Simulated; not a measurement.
# Si (P6_3/mmc), work and stress of cleavage

Method: DFT r2SCAN, scalar-relativistic, plane waves, PAW. The runs took a 500 eV cutoff, a Γ-centred 8×8×2 mesh and Gaussian smearing (0.05 eV). No spin polarisation. Energies are free energies at this smearing, counted from the undisturbed cell; pressure is positive in compression.

Zero of the scan (relaxed at this level; this form isn't the usual structure):

```
Si
1.0
    -3.83191    0.00000    0.00000
    -1.91595   -3.31853    0.00000
     0.00000    0.00000   12.68364
Si
8
Direct
  0.33333 0.33333 0.65655
  0.33333 0.33333 0.15655
  0.66667 0.66667 0.90655
  0.66667 0.66667 0.40655
  0.33333 0.33333 0.84345
  0.33333 0.33333 0.34345
  0.66667 0.66667 0.09345
  0.66667 0.66667 0.59345
```

The cut lies on the cell's a–b face, a (0 0 1) plane (indices in the standard cell, whose axes needn't be the Cartesian ones shown) of area 12.72 Å², between layers 2.37 Å apart. Vector c is lengthened by d along the normal with the atoms' Cartesian places fixed: one unrelaxed cut a cell. The traction is positive where the two halves pull on each other.

| d (Å) | energy (J/m²) | traction (GPa) |
| --- | --- | --- |
| -0.30 | 0.76 | -61.9 |
| -0.15 | 0.15 | -22.7 |
| 0.00 | 0.00 | 0.0 |
| 0.25 | 0.26 | 17.5 |
| 0.50 | 0.77 | 22.6 |
| 0.75 | 1.34 | 22.4 |
| 1.00 | 1.88 | 20.2 |
| 1.50 | 2.74 | 14.1 |
| 2.00 | 3.28 | 8.3 |
| 3.00 | 3.68 | 1.1 |
| 4.50 | 3.74 | 0.1 |
| 6.00 | 3.74 | 0.0 |

What are the work of separation and the cleavage stress, and do they fit the universal binding curve?

The energy levels off near W ≈ 3.74 J/m² (the traction is down to 0.0 GPa), the energy of the two unrelaxed faces, 1.87 J/m² each on average. The largest sampled traction is 22.6 GPa at d = 0.50 Å, and a parabola through it and its two neighbours peaks at σ_max ≈ 23.1 GPa, d ≈ 0.62 Å. The curve E = W[1 − (1 + d/ℓ)exp(−d/ℓ)] peaks in traction at d = ℓ with σ_max = W/(eℓ); with 1 J/m² per Å = 10 GPa this W and σ_max give ℓ = 0.60 Å. A parabola through that curve at the same three d peaks at 0.61 Å, against 0.62 Å here, a fair fit. The opened faces are metallic here, and spin polarisation, left out, could lower W. Real crystals break at far lower stress, because cracks concentrate it, and on the plane of lowest W, which needn't be this one.

The cut is rigid; relaxing the faces lowers these energies and usually the stresses.

The gap closes along the scan, which can put kinks into the curve.

Cost: 12 runs of about 1.1 core-minutes in all, on AMD EPYC 9R45 (Zen 5) (shared hosts).